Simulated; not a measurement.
# CsCl: single points about a listed cell

Aim: see how energy, forces, stress and gap of CsCl answer to random distortions, further strains and shifts, distortions that keep the symmetry, other functionals. Nothing is relaxed unless a step says so.

Computed with an electronic-structure code (DFT PBE, scalar-relativistic, plane waves, PAW, unless a step's input says otherwise).

1 further run of the same task is left out (set aside as unsound or not needed).

## (1) Starting point

It takes space group Pm-3m (No. 221, cubic). The conventional cell has a = 4.123 Å, b = 4.123 Å, c = 4.123 Å, α = 90.00°, β = 90.00°, γ = 90.00°. Cs (site symmetry m-3m) is surrounded by 8 Cl at 3.57 Å. Cl (site symmetry m-3m) has 8 Cs at 3.57 Å as nearest neighbours.

As a file:

```
CELL_PARAMETERS angstrom
4.12300 0.00000 0.00000
0.00000 4.12300 0.00000
0.00000 0.00000 4.12300
ATOMIC_POSITIONS crystal
Cs 0.00000 0.00000 0.00000
Cl 0.50000 0.50000 0.50000
```

The structure comes from the Crystallography Open Database.

## (2) Random moves and strain, cell strained

Against the listed cell: strain xx, yy, zz, yz, xz, xy = +1.4, +2.2, +4.2, -1.9, -3.0, -1.7 %; atoms moved by 0.25 Å root mean square, at most 0.25 Å.

Input file input.yaml:

```yaml
crystal:
  lattice:
    - [4.18055708, -0.06934886, -0.12369]
    - [-0.06934886, 4.2120568, -0.07730625]
    - [-0.12369, -0.07730625, 4.29530017]
  atoms:
    - { symbol: Cs, position: [0.0414237206, 0.0431748727, 0.0098253699] }
    - { symbol: Cl, position: [0.4585762794, 0.4568251273, 0.4901746301] }
basis:
  ecutwfc: 420
kpoints:
  mp_grid: { grid: [6, 6, 6] }
hamiltonian:
  xc: pbe
scf:
  occupations: { method: gaussian, width: 0.02 }
output:
  forces: true
  stress: true
  eigenvalues: true
```

Started as:

```console
dft run input.yaml --threads 1 --pin off --max-ram 1331MiB --backend cpu --events-out ev --progress --plain --runs-dir out
```

What it wrote:

```text
Warning: RAYON_NUM_THREADS=1 ignored (pool sized by the plan → 1); use --threads N
Engine: dft, x86_64-unknown-linux-gnu
Pseudopotentials: kind: paw
Pseudopotential: Cs, paw, valence charge 9, recommended cutoff 420 eV (normal), Cs.paw
Pseudopotential: Cl, paw, valence charge 7, recommended cutoff 420 eV (normal), Cl.paw
Functional definition: PBE
  parameter kappa = 0.804
  parameter beta = 0.06672455060314922
  exchange = pbe_x(kappa = kappa, mu = beta*pi^2/3)
  correlation = pbe_c(beta = beta)
Crystal: 2 atoms, lattice volume = 75.523 Å³
Basis set: ecut = 420 eV, 1471 PW (Γ), exchange–correlation on 60×60×60 points (8 copies of the dense FFT grid, shifted against one another)
Bands: 12, of which v1, the nominal top of the filled ones, is band 8 counted from 1 (7 counted from 0)
Symmetry: 1 space group operations
Space group: P1 (ITA 1), of the structure as read, at distance tolerance 4.2e-5 Å
k-points: 112 of 216 (time reversal used)
Non-local potential: Cs, projectors of the file, l = 0: 3, l = 1: 2, l = 2: 2, l = 3: 2
Non-local potential: Cl, projectors of the file, l = 0: 2, l = 1: 2, l = 2: 2
PAW form: soft (Blöchl's): semilocal exchange-correlation on the pseudo side does not see the compensation charge
PAW one-centre angular grid: Cs, 194 points (default); XC on 64 Gauss nodes
PAW one-centre angular grid: Cl, 110 points (default); XC on 64 Gauss nodes
Initial density: superposition of atomic densities (neutral atoms: chi_scale 0, normalization atom), corrected by the library's trained network
Initial wavefunctions: pseudopotential atomic-orbital guess
Functional: x = pbe(κ = 0.804, μ = 0.2195149727645171), c = pbe(β = 0.06672455060314922)
SCF iter   1: F=—  HF=-6753.998156 eV  |F-HF|=—  |Δ(HF+E_count)|=         —  Δρ=3.42e-4  dr2=1.06e-4  ethr=1.77e-3  ⟨swp⟩=8.3  Hψ=9881  notcnv=0
preconditioner: auto → none  [insulator: Δε(μ)=4.895 eV  Ē_g=11.944 eV  σ=0.020 eV  W_gap=1.00  n_scr=12 (ndim 8)  ℏωp=16.0 eV  f_vac=0.001  D(μ)=0.00/eV (n_scr^D=0)  ε∞_Penn≈2.8]
SCF iter   2: F=—  HF=-6753.998431 eV  |F-HF|=—  |Δ(HF+E_count)|=   2.75e-4  Δρ=1.76e-4  dr2=1.50e-5  ethr=6.63e-7  ⟨swp⟩=2.9  Hψ=3849  notcnv=0
SCF iter   3: F=—  HF=-6753.998486 eV  |F-HF|=—  |Δ(HF+E_count)|=   5.48e-5  Δρ=7.35e-5  dr2=3.61e-6  ethr=9.34e-8  ⟨swp⟩=2.0  Hψ=2034  notcnv=0
SCF iter   4: F=—  HF=-6753.998503 eV  |F-HF|=—  |Δ(HF+E_count)|=   1.73e-5  Δρ=1.31e-5  dr2=1.58e-7  ethr=2.26e-8  ⟨swp⟩=2.0  Hψ=2202  notcnv=0
iter 5 did not close the SCF: its close was put off for the readings that it lacked (scf_convergence_deferred on its scf_iter line)
SCF iter   5: F=-6753.998503 eV  HF=-6753.998503 eV  |F-HF|=1.41e-8  |Δ(HF+E_count)|=   8.47e-8  Δρ=3.76e-6  dr2=8.59e-9  ethr=9.88e-10  ⟨swp⟩=2.0  Hψ=2020  notcnv=0
SCF iter   6: F=-6753.998503 eV  HF=-6753.998503 eV  |F-HF|=9.30e-10  |Δ(HF+E_count)|=   1.66e-8  Δρ=9.92e-7  dr2=6.85e-10  ethr=5.37e-11  ⟨swp⟩=2.7  Hψ=4892  notcnv=0
SCF 1 converged in 6 iterations: F = -6753.998503 eV  dr2 = 6.85e-10
SCF converged after 6 iterations
Free energy (F): -6753.998503 eV
Harris-Foulkes:  -6753.998503 eV  (|F-HF|=9.30e-10)
Internal energy: -6753.998503 eV  (E = F + TS)
E sigma→0 (E₀):  -6753.998503 eV
Fermi energy:    4.857384 eV
--- Per-component energies (eV) ---
  E_band       = -64.138720
  E_kinetic    = 304.842008
  E_local      = -471.654479  (includes V_loc(G=0)·N_el)
  E_nonlocal   = 58.604534
  E_hartree    = 155.902294
  E_xc         = -282.725180
  E_vxc        = -250.138269  (∫ρ·V_xc dr)
  E_paw        = -5726.021101  (= ΣΔE_a)
  E_vpaw       = -17.597246  (= ΣTr[D̂ρ^β])
  E_aug_tail   = 0.000088  (compensation charges beyond the density's cutoff)
  E_ewald      = -792.946667
  E_smearing   = -0.000000  (= −TS)
  E_closure    = 0.000000  (closes the sum)
  Σ components = -6753.998503   (vs F -6753.998503, Δ=0.00e0)
--- Forces (eV/Å), atoms counted from 1 ---
  atom   1  Cs    -0.40081505    -0.40594985    -0.30991036
  atom   2  Cl     0.40082444     0.40595854     0.30992380
  max |Σ_I F_I| component: 1.34e-5 eV/Å
--- Stress (GPa, compression-positive) ---
        1.359215       1.313580       1.038584
        1.313580       1.200393       1.015285
        1.038584       1.015285       1.163921
  P = ⅓ Tr σ = 1.2412 GPa (12.412 kbar)
--- Band table (eV; the first three rows and the last of 112) ---
  k-point 0: bands = ["-16.9854", "-9.7687", "-3.6158", "-3.5152", "-3.4912", "2.2421", "2.2619", "2.4122", "7.3026", "8.0039", "8.1905", "11.9464"]
  k-point 1: bands = ["-16.9714", "-9.7833", "-3.6930", "-3.5066", "-3.4745", "2.0201", "2.2459", "2.3453", "7.8088", "8.2703", "8.4824", "11.8003"]
  k-point 2: bands = ["-16.9430", "-9.8143", "-3.8384", "-3.4860", "-3.4367", "1.6005", "2.2200", "2.2478", "8.4909", "8.7809", "9.6829", "10.9473"]
  k-point 111: bands = ["-16.8159", "-9.6536", "-4.0718", "-4.0290", "-3.9501", "1.4287", "1.5354", "1.5934", "9.9403", "10.5514", "10.6822", "12.3492"]
```

Run time: 18 s. Hardware: 1 thread of an x86-64 CPU, shared host; peak memory 0.44 GiB.

## (3) A distortion of lower symmetry

Against the listed cell: strain xx, yy, zz, yz, xz, xy = +5.9, -2.1, +8.0, +0.0, +3.3, +0.0 %; atoms moved by 0.10 Å root mean square, at most 0.10 Å.

Input file input.yaml:

```yaml
crystal:
  lattice:
    - [4.3654324, 0.0, 0.13725467]
    - [0.0, 4.03753021, 0.0]
    - [0.13725467, 0.0, 4.45180925]
  atoms:
    - { symbol: Cs, position: [-0.0128303631, 0.0, 0.0205826921] }
    - { symbol: Cl, position: [0.5128303631, 0.5, 0.4794173079] }
basis:
  ecutwfc: 420
kpoints:
  mp_grid: { grid: [6, 6, 6] }
hamiltonian:
  xc: pbe
scf:
  occupations: { method: gaussian, width: 0.02 }
output:
  forces: true
  stress: true
  eigenvalues: true
```

Started as:

```console
dft run input.yaml --threads 1 --pin off --max-ram 1331MiB --backend cpu --events-out ev --progress --plain --runs-dir out
```

What it wrote:

```text
Warning: RAYON_NUM_THREADS=1 ignored (pool sized by the plan → 1); use --threads N
[... 9 set-up lines as earlier in the session ...]
Crystal: 2 atoms, lattice volume = 78.390 Å³
Basis set: ecut = 420 eV, 1519 PW (Γ), exchange–correlation on 60×54×60 points (8 copies of the dense FFT grid, shifted against one another)
Bands: 12, of which v1, the nominal top of the filled ones, is band 8 counted from 1 (7 counted from 0)
Symmetry: 2 space group operations
Space group: Pm (ITA 6), of the structure as read, at distance tolerance 4.3e-5 Å
k-points: 80 of 216 (time reversal used)
[... 8 set-up lines as earlier in the session ...]
SCF iter   1: F=—  HF=-6754.076444 eV  |F-HF|=—  |Δ(HF+E_count)|=         —  Δρ=2.69e-4  dr2=6.48e-5  ethr=1.77e-3  ⟨swp⟩=8.6  Hψ=7124  notcnv=0
preconditioner: auto → none  [insulator: Δε(μ)=4.564 eV  Ē_g=11.851 eV  σ=0.020 eV  W_gap=1.00  n_scr=10 (ndim 8)  ℏωp=15.7 eV  f_vac=0.000  D(μ)=0.00/eV (n_scr^D=0)  ε∞_Penn≈2.8]
SCF iter   2: F=—  HF=-6754.076951 eV  |F-HF|=—  |Δ(HF+E_count)|=   5.07e-4  Δρ=1.53e-4  dr2=2.11e-5  ethr=4.05e-7  ⟨swp⟩=3.2  Hψ=2852  notcnv=0
SCF iter   3: F=—  HF=-6754.077032 eV  |F-HF|=—  |Δ(HF+E_count)|=   8.07e-5  Δρ=8.70e-5  dr2=7.52e-6  ethr=1.32e-7  ⟨swp⟩=2.0  Hψ=1601  notcnv=0
SCF iter   4: F=—  HF=-6754.077033 eV  |F-HF|=—  |Δ(HF+E_count)|=   1.26e-6  Δρ=1.95e-5  dr2=2.32e-7  ethr=4.70e-8  ⟨swp⟩=2.0  Hψ=1220  notcnv=0
iter 5 did not close the SCF: its close was put off for the readings that it lacked (scf_convergence_deferred on its scf_iter line)
SCF iter   5: F=-6754.077034 eV  HF=-6754.077034 eV  |F-HF|=1.90e-8  |Δ(HF+E_count)|=   1.57e-6  Δρ=3.56e-6  dr2=6.89e-9  ethr=1.45e-9  ⟨swp⟩=2.0  Hψ=1596  notcnv=0
SCF iter   6: F=-6754.077034 eV  HF=-6754.077034 eV  |F-HF|=5.38e-10  |Δ(HF+E_count)|=   2.24e-8  Δρ=9.66e-7  dr2=1.03e-9  ethr=4.31e-11  ⟨swp⟩=2.0  Hψ=3381  notcnv=0
SCF 1 converged in 6 iterations: F = -6754.077034 eV  dr2 = 1.03e-9
SCF converged after 6 iterations
Free energy (F): -6754.077034 eV
Harris-Foulkes:  -6754.077034 eV  (|F-HF|=5.38e-10)
Internal energy: -6754.077034 eV  (E = F + TS)
E sigma→0 (E₀):  -6754.077034 eV
Fermi energy:    4.593070 eV
--- Per-component energies (eV) ---
  E_band       = -69.047120
  E_kinetic    = 303.619242
  E_local      = -474.720081  (includes V_loc(G=0)·N_el)
  E_nonlocal   = 58.482187
  E_hartree    = 155.310089
  E_xc         = -282.240897
  E_vxc        = -249.477259  (∫ρ·V_xc dr)
  E_paw        = -5725.977213  (= ΣΔE_a)
  E_vpaw       = -17.571785  (= ΣTr[D̂ρ^β])
  E_aug_tail   = 0.000089  (compensation charges beyond the density's cutoff)
  E_ewald      = -788.550450
  E_smearing   = -0.000000  (= −TS)
  E_closure    = -0.000000  (closes the sum)
  Σ components = -6754.077034   (vs F -6754.077034, Δ=0.00e0)
--- Forces (eV/Å), atoms counted from 1 ---
  atom   1  Cs     0.08494163    -0.00000000    -0.09043355
  atom   2  Cl    -0.08491948     0.00000000     0.09041429
  max |Σ_I F_I| component: 2.22e-5 eV/Å
--- Stress (GPa, compression-positive) ---
       -0.903723      -0.000000      -0.333561
       -0.000000       1.127123      -0.000000
       -0.333561      -0.000000      -1.389243
  P = ⅓ Tr σ = -0.3886 GPa (-3.886 kbar)
--- Band table (eV; the first three rows and the last of 80) ---
  k-point 0: bands = ["-17.4359", "-9.9142", "-4.0631", "-4.0258", "-3.8506", "2.0091", "2.0831", "2.3144", "6.8717", "7.5794", "7.6948", "11.2711"]
  k-point 1: bands = ["-17.4274", "-9.9219", "-4.1250", "-4.0122", "-3.8358", "1.7776", "2.0279", "2.2870", "7.3504", "7.7950", "8.1006", "11.2281"]
  k-point 2: bands = ["-17.4104", "-9.9382", "-4.2520", "-3.9720", "-3.8060", "1.3701", "1.9344", "2.2310", "8.0371", "8.4524", "9.2904", "11.1978"]
  k-point 79: bands = ["-17.2816", "-9.7789", "-4.6365", "-4.3361", "-4.2520", "1.2628", "1.3122", "1.3373", "9.5854", "10.0966", "10.5265", "11.4954"]
```

Run time: 13 s. Hardware: 1 thread of an x86-64 CPU, shared host; peak memory 0.41 GiB.

Sizes of the forces (eV/Å): Cs1 0.12, Cl2 0.12.

## (4) Another functional, on a distorted cell: r2SCAN

The change: strain xx, yy, zz, yz, xz, xy = +2.1, +2.1, +2.1, +0.0, +0.0, +0.0 %.

Input file input.yaml:

```yaml
crystal:
  lattice:
    - [4.20809872, 0.0, 0.0]
    - [0.0, 4.20809872, 0.0]
    - [0.0, 0.0, 4.20809872]
  atoms:
    - { symbol: Cs, position: [0.0, 0.0, 0.0] }
    - { symbol: Cl, position: [0.5, 0.5, 0.5] }
basis:
  ecutwfc: 500
kpoints:
  mp_grid: { grid: [6, 6, 6] }
hamiltonian:
  xc: r2scan
scf:
  occupations: { method: gaussian, width: 0.02 }
output:
  forces: true
  stress: true
  eigenvalues: true
  populations: true
```

Started as:

```console
dft run input.yaml --threads 1 --pin off --max-ram 1331MiB --backend cpu --events-out ev --progress --plain --runs-dir out
```

What it wrote:

```text
Warning: RAYON_NUM_THREADS=1 ignored (pool sized by the plan → 1); use --threads N
[... 2 set-up lines as earlier in the session ...]
Pseudopotential: Cs, paw, valence charge 9, recommended cutoff 500 eV (meta_gga), Cs.paw
Pseudopotential: Cl, paw, valence charge 7, recommended cutoff 500 eV (meta_gga), Cl.paw
Functional definition: r2SCAN
  parameter k0 = 0.174
  parameter k1 = 0.065
  parameter a1 = 4.9479
  exchange = r2scan_x(k0 = k0, k1 = k1, a1 = a1)
  correlation = r2scan_c
Crystal: 2 atoms, lattice volume = 74.517 Å³
Basis set: ecut = 500 eV, 1863 PW (Γ), exchange–correlation on 128×128×128 points (64 copies of the dense FFT grid, shifted against one another)
Bands: 12, of which v1, the nominal top of the filled ones, is band 8 counted from 1 (7 counted from 0)
Symmetry: 48 space group operations
Space group: Pm-3m (ITA 221), of the structure as read, at distance tolerance 4.2e-5 Å
k-points: 20 of 216
[... 3 set-up lines as earlier in the session ...]
PAW frozen core: Cs, regenerated for the run's functional (the file was generated under x = pbe(κ = 0.804, μ = 0.2195149727645171), c = pbe(β = 0.06672455060314922))
PAW frozen core: Cl, regenerated for the run's functional (the file was generated under x = pbe(κ = 0.804, μ = 0.2195149727645171), c = pbe(β = 0.06672455060314922))
PAW one-centre angular grid: Cs, 302 points (default); XC on 160 Gauss nodes
PAW one-centre angular grid: Cl, 302 points (default); XC on 160 Gauss nodes
[... 2 set-up lines as earlier in the session ...]
Functional: x = r2scan, c = r2scan; τ floored in thin density (d = 2e-4 eV/Å³)
SCF iter   1: F=—  HF=-6773.913485 eV  |F-HF|=—  |Δ(HF+E_count)|=         —  Δρ=3.67e-3  dr2=8.84e-3  dr2_τ=1.18e-3  ethr=1.77e-3  ⟨swp⟩=8.2  Hψ=1777  notcnv=0
preconditioner: auto → none  [insulator: Δε(μ)=5.820 eV  Ē_g=12.811 eV  σ=0.020 eV  W_gap=1.00  n_scr=6 (ndim 8)  ℏωp=16.1 eV  f_vac=0.000  D(μ)=0.00/eV (n_scr^D=0)  ε∞_Penn≈2.6]
SCF iter   2: F=—  HF=-6773.929506 eV  |F-HF|=—  |Δ(HF+E_count)|=   1.60e-2  Δρ=1.45e-3  dr2=9.38e-4  dr2_τ=7.98e-5  ethr=5.52e-5  ⟨swp⟩=2.9  Hψ=657  notcnv=0
SCF iter   3: F=—  HF=-6773.929458 eV  |F-HF|=—  |Δ(HF+E_count)|=   4.83e-5  Δρ=3.43e-4  dr2=4.41e-5  dr2_τ=5.04e-6  ethr=5.86e-6  ⟨swp⟩=2.0  Hψ=468  notcnv=0
SCF iter   4: F=—  HF=-6773.929478 eV  |F-HF|=—  |Δ(HF+E_count)|=   2.06e-5  Δρ=9.51e-5  dr2=1.07e-5  dr2_τ=1.42e-6  ethr=2.75e-7  ⟨swp⟩=2.0  Hψ=400  notcnv=0
iter 5 did not close the SCF: its close was put off for the readings that it lacked (scf_convergence_deferred on its scf_iter line)
SCF iter   5: F=-6773.929475 eV  HF=-6773.929475 eV  |F-HF|=1.85e-7  |Δ(HF+E_count)|=   3.02e-6  Δρ=8.08e-6  dr2=4.91e-8  dr2_τ=7.31e-9  ethr=6.69e-8  ⟨swp⟩=2.0  Hψ=376  notcnv=0
SCF iter   6: F=-6773.929476 eV  HF=-6773.929476 eV  |F-HF|=1.72e-9  |Δ(HF+E_count)|=   2.04e-7  Δρ=2.63e-6  dr2=4.28e-9  dr2_τ=7.20e-10  ethr=3.07e-10  ⟨swp⟩=3.1  Hψ=1047  notcnv=0
SCF 1 converged in 6 iterations: F = -6773.929476 eV  dr2 = 4.28e-9
SCF converged after 6 iterations
Free energy (F): -6773.929476 eV
Harris-Foulkes:  -6773.929476 eV  (|F-HF|=1.72e-9)
Internal energy: -6773.929476 eV  (E = F + TS)
E sigma→0 (E₀):  -6773.929476 eV
Fermi energy:    5.021389 eV
--- Per-component energies (eV) ---
  E_band       = -71.380922
  E_kinetic    = 303.513914
  E_local      = -449.436145  (includes V_loc(G=0)·N_el)
  E_nonlocal   = 57.424889
  E_hartree    = 146.063826
  E_xc         = -267.673617
  E_vxc        = -273.900162  (∫ρ·V_xc dr)
  E_paw        = -5759.775752  (= ΣΔE_a)
  E_vpaw       = -15.030646  (= ΣTr[D̂ρ^β])
  E_aug_tail   = 0.000035  (compensation charges beyond the density's cutoff)
  E_vtau       = 13.920588  (kinetic-family band-sum trace: ∫τ·v_τ [+ j·A + Jᵃ·Aᵃ] dr)
  E_ewald      = -803.960098
  E_core_change = -0.086528  (= ΣΔE_core)
  E_smearing   = -0.000000  (= −TS)
  E_closure    = 0.000000  (closes the sum)
  Σ components = -6773.929476   (vs F -6773.929476, Δ=0.00e0)
--- Forces (eV/Å), atoms counted from 1 ---
  atom   1  Cs    -0.00000000     0.00000000    -0.00000000
  atom   2  Cl    -0.00000000    -0.00000000     0.00000000
  max |Σ_I F_I| component: 2.04e-30 eV/Å
--- Stress (GPa, compression-positive) ---
       -0.784275       0.000000       0.000000
       -0.000000      -0.784275       0.000000
        0.000000       0.000000      -0.784275
  P = ⅓ Tr σ = -0.7843 GPa (-7.843 kbar)
--- Band table (eV; the first three rows and the last of 20) ---
  k-point 0: bands = ["-17.8198", "-10.5063", "-3.9849", "-3.9849", "-3.9849", "2.1342", "2.1342", "2.1342", "7.9085", "8.0814", "8.0814", "12.6656"]
  k-point 1: bands = ["-17.8032", "-10.5123", "-4.1144", "-3.9570", "-3.9570", "1.8356", "2.0905", "2.0905", "8.2577", "8.4700", "8.7077", "12.4320"]
  k-point 2: bands = ["-17.7694", "-10.5260", "-4.3509", "-3.8999", "-3.8999", "1.3288", "1.9998", "1.9998", "8.7161", "9.5422", "10.3102", "12.1634"]
  k-point 19: bands = ["-17.6393", "-10.3601", "-4.4510", "-4.4510", "-4.4510", "1.1825", "1.1825", "1.1825", "11.0584", "11.0584", "11.0584", "12.9997"]
--- Löwdin populations: 2 sites ---
  site symbol       q [e]
     0     Cs      8.1906
     1     Cl      7.7389
  spilling = 0.004409 (of n_electrons = 16.000000)
```

Run time: 7.8 s. Hardware: 1 thread of an x86-64 CPU, shared host; peak memory 0.47 GiB.

Site by site:

```
atom  Löwdin electrons
 Cs1              8.19
 Cl2              7.74
```

## (5) Another functional, on a distorted cell: r2SCAN

What differs from the listed cell: strain xx, yy, zz, yz, xz, xy = +0.0, +0.0, +0.0, +0.0, +0.0, +0.0 %.

Edit input.yaml of step 4 so:

```diff
@@ -2,5 +2,5 @@
   lattice:
-    - [4.20809872, 0.0, 0.0]
-    - [0.0, 4.20809872, 0.0]
-    - [0.0, 0.0, 4.20809872]
+    - [4.12246401, 0.0, 0.0]
+    - [0.0, 4.12246401, 0.0]
+    - [0.0, 0.0, 4.12246401]
   atoms:
@@ -20,2 +20 @@
   eigenvalues: true
-  populations: true
```

Started as:

```console
dft run input.yaml --threads 1 --pin off --max-ram 1331MiB --backend cpu --events-out ev --progress --plain --runs-dir out
```

What it wrote:

```text
Warning: RAYON_NUM_THREADS=1 ignored (pool sized by the plan → 1); use --threads N
[... 10 set-up lines as earlier in the session ...]
Crystal: 2 atoms, lattice volume = 70.060 Å³
Basis set: ecut = 500 eV, 1791 PW (Γ), exchange–correlation on 128×128×128 points (64 copies of the dense FFT grid, shifted against one another)
Bands: 12, of which v1, the nominal top of the filled ones, is band 8 counted from 1 (7 counted from 0)
[... 1 set-up line as earlier in the session ...]
Space group: Pm-3m (ITA 221), of the structure as read, at distance tolerance 4.1e-5 Å
k-points: 20 of 216
[... 10 set-up lines as earlier in the session ...]
SCF iter   1: F=—  HF=-6773.922108 eV  |F-HF|=—  |Δ(HF+E_count)|=         —  Δρ=3.76e-3  dr2=8.63e-3  dr2_τ=1.38e-3  ethr=1.77e-3  ⟨swp⟩=8.2  Hψ=1761  notcnv=0
preconditioner: auto → none  [insulator: Δε(μ)=5.952 eV  Ē_g=12.957 eV  σ=0.020 eV  W_gap=1.00  n_scr=6 (ndim 8)  ℏωp=16.6 eV  f_vac=0.000  D(μ)=0.00/eV (n_scr^D=0)  ε∞_Penn≈2.6]
SCF iter   2: F=—  HF=-6773.937925 eV  |F-HF|=—  |Δ(HF+E_count)|=   1.58e-2  Δρ=1.51e-3  dr2=9.47e-4  dr2_τ=8.09e-5  ethr=5.40e-5  ⟨swp⟩=2.8  Hψ=643  notcnv=0
SCF iter   3: F=—  HF=-6773.937872 eV  |F-HF|=—  |Δ(HF+E_count)|=   5.28e-5  Δρ=3.94e-4  dr2=6.36e-5  dr2_τ=9.21e-6  ethr=5.92e-6  ⟨swp⟩=2.2  Hψ=464  notcnv=0
SCF iter   4: F=—  HF=-6773.937885 eV  |F-HF|=—  |Δ(HF+E_count)|=   1.29e-5  Δρ=1.19e-4  dr2=1.13e-5  dr2_τ=1.77e-6  ethr=3.97e-7  ⟨swp⟩=2.3  Hψ=383  notcnv=0
iter 5 did not close the SCF: its close was put off for the readings that it lacked (scf_convergence_deferred on its scf_iter line)
SCF iter   5: F=-6773.937883 eV  HF=-6773.937883 eV  |F-HF|=9.07e-8  |Δ(HF+E_count)|=   1.58e-6  Δρ=1.05e-5  dr2=6.92e-8  dr2_τ=7.28e-9  ethr=7.07e-8  ⟨swp⟩=2.0  Hψ=373  notcnv=0
SCF iter   6: F=-6773.937883 eV  HF=-6773.937883 eV  |F-HF|=1.89e-9  |Δ(HF+E_count)|=   1.15e-7  Δρ=1.73e-6  dr2=1.63e-9  dr2_τ=1.97e-10  ethr=4.32e-10  ⟨swp⟩=3.4  Hψ=1132  notcnv=0
SCF 1 converged in 6 iterations: F = -6773.937883 eV  dr2 = 1.63e-9
SCF converged after 6 iterations
Free energy (F): -6773.937883 eV
Harris-Foulkes:  -6773.937883 eV  (|F-HF|=1.89e-9)
Internal energy: -6773.937883 eV  (E = F + TS)
E sigma→0 (E₀):  -6773.937883 eV
Fermi energy:    5.595446 eV
--- Per-component energies (eV) ---
  E_band       = -62.892175
  E_kinetic    = 304.307719
  E_local      = -425.110951  (includes V_loc(G=0)·N_el)
  E_nonlocal   = 57.485848
  E_hartree    = 137.970601
  E_xc         = -268.044992
  E_vxc        = -274.270482  (∫ρ·V_xc dr)
  E_paw        = -5759.799099  (= ΣΔE_a)
  E_vpaw       = -15.040614  (= ΣTr[D̂ρ^β])
  E_aug_tail   = 0.000038  (compensation charges beyond the density's cutoff)
  E_vtau       = 13.795311  (kinetic-family band-sum trace: ∫τ·v_τ [+ j·A + Jᵃ·Aᵃ] dr)
  E_ewald      = -820.660520
  E_core_change = -0.086528  (= ΣΔE_core)
  E_smearing   = -0.000000  (= −TS)
  E_closure    = -0.000000  (closes the sum)
  Σ components = -6773.937883   (vs F -6773.937883, Δ=0.00e0)
--- Forces (eV/Å), atoms counted from 1 ---
  atom   1  Cs    -0.00000000    -0.00000000     0.00000000
  atom   2  Cl     0.00000000    -0.00000000    -0.00000000
  max |Σ_I F_I| component: 1.04e-29 eV/Å
--- Stress (GPa, compression-positive) ---
        0.246615       0.000000       0.000000
        0.000000       0.246615       0.000000
        0.000000       0.000000       0.246615
  P = ⅓ Tr σ = 0.2466 GPa (2.466 kbar)
--- Band table (eV; the first three rows and the last of 20) ---
  k-point 0: bands = ["-17.2180", "-10.0754", "-3.3423", "-3.3423", "-3.3423", "2.6447", "2.6447", "2.6447", "8.5462", "8.5462", "8.7209", "13.3964"]
  k-point 1: bands = ["-17.1963", "-10.0862", "-3.4893", "-3.3071", "-3.3071", "2.3103", "2.5886", "2.5886", "8.7341", "9.1578", "9.3967", "13.1586"]
  k-point 2: bands = ["-17.1523", "-10.1106", "-3.7530", "-3.2346", "-3.2346", "1.7451", "2.4717", "2.4717", "9.2279", "10.3260", "11.1189", "12.9120"]
  k-point 19: bands = ["-16.9868", "-9.9096", "-3.8805", "-3.8805", "-3.8805", "1.5482", "1.5482", "1.5482", "11.8440", "11.8440", "11.8440", "13.8689"]
```

Wall time 6.8 s (1 thread of an x86-64 CPU, shared host); peak memory 0.48 GiB.

[end of part 1 of 2]
